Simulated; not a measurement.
Runs of the program on InP. It takes space group P6_3mc (No. 186, hexagonal). The conventional cell has a = 4.168 Å, b = 4.168 Å, c = 6.840 Å, α = 90.00°, β = 90.00°, γ = 120.00°. In (site symmetry 3m) has 4 P at 2.55 to 2.56 Å as nearest neighbours. Around P (site symmetry 3m) lie 4 In at 2.55 to 2.56 Å. Measurements of this composition are mostly on another form, of space group No. 216.

```tsv
task	level	cutoff (eV)	gap on the mesh (eV)	pressure (GPa)	V0 of scaled cells (Å³/atom)	B0 (GPa)
equation of state	LDA	-	-	-	24.71	71
equation of state	r2SCAN	-	-	-	25.76	68
band structure	r2SCAN	220	1.11	(a)	-	-
band structure	LDA	221	0.42	(b)	-	-
band structure	PBEsol	220	(c)	-0.9	-	-
```

Alike in all rows: potentials or basis all-electron LAPW, scalar-relativistic; no spin polarisation; cell as given; k mesh 7 × 7 × 4; smearing fermi-dirac 0.05 eV; basis error allowed 0.002 eV/atom.

Problem. Estimate the missing entries.

Solution. (a) 0.1; (b) -2.6; (c) 0.56.

Caveats: spin-orbit coupling is left out, which moves the levels of the heavy elements (some runs); the cell was scaled at fixed shape and fractional positions, which overstates the stiffness of a crystal with free parameters, most of all of layers and chains (some runs).

A k mesh can miss the band edges, and the runs leave out spin-orbit coupling on In.

Wall times with 4 atoms in the input: PBEsol band structure, 22 s; LDA band structure, 22 s; r2SCAN band structure, 24 s; LDA equation of state, 2.9 min; r2SCAN equation of state, 3 min. They ran on 2 threads of Arm Neoverse V2 or Intel Xeon at 2.5 GHz (Skylake/Cascade Lake). The times give a sense of scale, and aren't a controlled comparison. The hosts were shared, and the program was a development build.
